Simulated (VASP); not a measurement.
Th:

```
Th
1.0
    -2.05500    2.05500    2.05500
     2.05500   -2.05500    2.05500
     2.05500    2.05500   -2.05500
Th
1
Cartesian
  0.0000 0.0000 0.0000
```

This isn't the form of Th at room conditions, which is fcc.

- Program: VASP 6.6.1
- Task: single point
- Functional: PBE
- Potentials or basis: VASP PAW PBE potentials, release 64 (Th)
- Cutoff: 520 eV
- k mesh: 9 × 9 × 9
- Occupations: fermi-dirac, width 0.05 eV
- Spin: no spin polarisation

On this cell: pressure -3.3 GPa; band gap on the k mesh none (metal or under the smearing width).

The same run follows on a disturbed copy (cell strained at random at fixed volume):

```
CELL_PARAMETERS angstrom
-2.12731 1.99223 2.09687
2.06581 -1.98663 2.02975
2.14493 2.00424 -2.09126
ATOMIC_POSITIONS crystal
Th 0.00866 0.00143 0.01194
```

**Question.** What does the disturbed cell give?

**Answer.** The energy (extrapolated to zero smearing) moves by -4.6 meV/atom; pressure -3.2 GPa; band gap on the k mesh none (metal or under the smearing width).

Stress tensor (GPa, compression positive):
```
-2.40 -0.18  0.65
-0.18 -4.41 -0.05
 0.65 -0.05 -2.90
```

The energy falls, though the first cell shows no forces: that form is unstable against this distortion, unless noise or another electronic state is at work.

Caveats: spin-orbit coupling is left out, which moves the levels of the heavy elements.

Run times: of two timed runs behind this (PBE single point), the shorter needed 19 s of wall time and the longer 1.7 min, on one MPI rank of Intel Xeon Platinum 8488C (Sapphire Rapids). Launch command: `mpirun -np 1 vasp_std > vasp.out`. The hosts were shared with other jobs, which can slow a run.
